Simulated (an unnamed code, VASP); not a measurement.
HBr in VASP and in the unnamed code

Contents of INCAR:

```
SYSTEM = HBr
  PREC = Accurate
  ENCUT = 520
  EDIFF = 1E-6
  ISMEAR = 0
  SIGMA = 0.02
  LREAL = .FALSE.
  LASPH = .TRUE.
  NELM = 80
  ALGO = Normal
  ISIF = 2
  LWAVE = .FALSE.
  LCHARG = .FALSE.
  GGA = PE
  NBANDS = 16
```

File KPOINTS:

```
Automatic mesh
0
G
  6 6 4
  0 0 0
```

Contents of POSCAR:

```
HBr
1.0
    3.1623870254     -2.7432689509      0.0000000000
    3.1623870254      2.7432689509      0.0000000000
    0.0000000000      0.0000000000      5.8339933004
H Br
2 2
Direct
    0.9190000000      0.0810000000      0.8300000000
    0.0810000000      0.9190000000      0.3300000000
    0.7500000000      0.2500000000      0.0000000000
    0.2500000000      0.7500000000      0.5000000000
```

Input for the unnamed code:

```yaml
crystal:
  lattice:
    - [3.1623870254, -2.7432689509, 0.0]
    - [3.1623870254, 2.7432689509, 0.0]
    - [0.0, 0.0, 5.8339933004]
  atoms:
    - { symbol: H, position: [0.919, 0.081, 0.83] }
    - { symbol: H, position: [0.081, 0.919, 0.33] }
    - { symbol: Br, position: [0.75, 0.25, 0.0] }
    - { symbol: Br, position: [0.25, 0.75, 0.5] }
basis:
  ecutwfc: 420
kpoints:
  mp_grid: { grid: [6, 6, 4] }
hamiltonian:
  xc: pbe
scf:
  occupations: { method: gaussian, width: 0.02 }
output:
  forces: true
  stress: true
  eigenvalues: true
```

Alike in both runs: task single point; functional PBE; k mesh 6 × 6 × 4; occupations gaussian, width 0.02 eV; no spin polarisation.

|  | VASP | unnamed code |
| --- | --- | --- |
| version | VASP 6.6.1 | unnamed code |
| potentials or method | VASP PAW PBE potentials, release 64 (H, Br) | scalar-relativistic, plane waves, PAW |
| plane-wave cutoff (eV) | 520 | 420 |
| valence electrons in the cell | 16 | 16 |

The unnamed code gave:

```
gap on the k mesh at the Fermi level (eV)       : 4.85
least direct gap on the mesh (eV)               : 4.85
pressure (GPa)                                  : 3.9
largest component of the traceless stress (GPa) : 3.31
rms of the force components (eV/Å)              : 1.409
```

Question: Estimate VASP's values.

Answer: gap on the k mesh at the Fermi level (eV): 4.85; least direct gap on the mesh (eV): 4.85; pressure (GPa): 3.9; largest component of the traceless stress (GPa): 3.34; rms of the force components (eV/Å): 1.421.

Atom by atom the forces differ by 0.012 eV/Å (rms over components).

Caveats: forces of over 1 eV/Å show positions far from the minimum, so gaps and moduli don't describe the material at rest. A k mesh can miss the band edges.

Run times:

|  | VASP | unnamed code |
| --- | --- | --- |
| wall time | not given | 4.4 s |
| run on | 1 core | 1 thread |
| processor | Intel Xeon 6975P-C (Granite Rapids) | not recorded |
| launch command | `mpirun -np 1 vasp_std > vasp.out` | `dft run input.yaml --threads 1 --pin off --max-ram 1331MiB --backend cpu --events-out ev --progress --plain --runs-dir out` |

Each time is that of a single run on a shared host, so it is rough. A run may also have computed things that aren't shown. The unnamed code was a development build. These times show the scale of the cost.
